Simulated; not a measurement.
**CsAu: strain energy, fitted**

CsAu, Pm-3m, a = 4.373 Å. The structure is a COD entry; whether it is the stable form wasn't checked. The program: PBE, PAW, 420 eV, Γ-centred 6×6×6 mesh on 2 atoms, Gaussian smearing 0.02 eV; no spin polarisation. Series: biaxial strain in the a-b plane, c and atoms relaxed; x is the strain in per cent. y is the free energy over the unstrained cell, V0 = 41.809 Å³/atom.

```
x (%) y (meV/atom)
 -3.0             ?
 -2.0          2.26
 -1.0          0.56
  0.0          0.00
  1.0          0.54
  2.0          2.16
  3.0          4.84
```

Question: Fit y = c2 x² + c3 x³ to the other rows, turn c2 into a modulus, and predict the missing energy.

Answer: Least squares on the rows shown. y = 0.5535 x² − 0.005404 x³. In eV per unit strain² c2 is 5.535; M is the biaxial modulus (E = M V0 ε²): 5.535 × 160.2 / (41.809) = 21 GPa. At x = -3.0 the fit asked for gives 5.13 meV/atom. The run gave 5.11 meV/atom, so the fit is 0.02 meV/atom too high, a small miss on the scale of the series.

Spin–orbit coupling is left out, which can shift energies with elements as heavy as these.

Cost: 14 of the runs behind this (inputs of 2 atoms) took 2 to 6.2 s of wall time each (median 4.7 s), on one thread (processor not recorded). For example: PBE single point, 2 s; PBE cell relaxation (6 runs), 4.2 to 6.2 s each. Each time covers all that its run computed. The program was a development build.
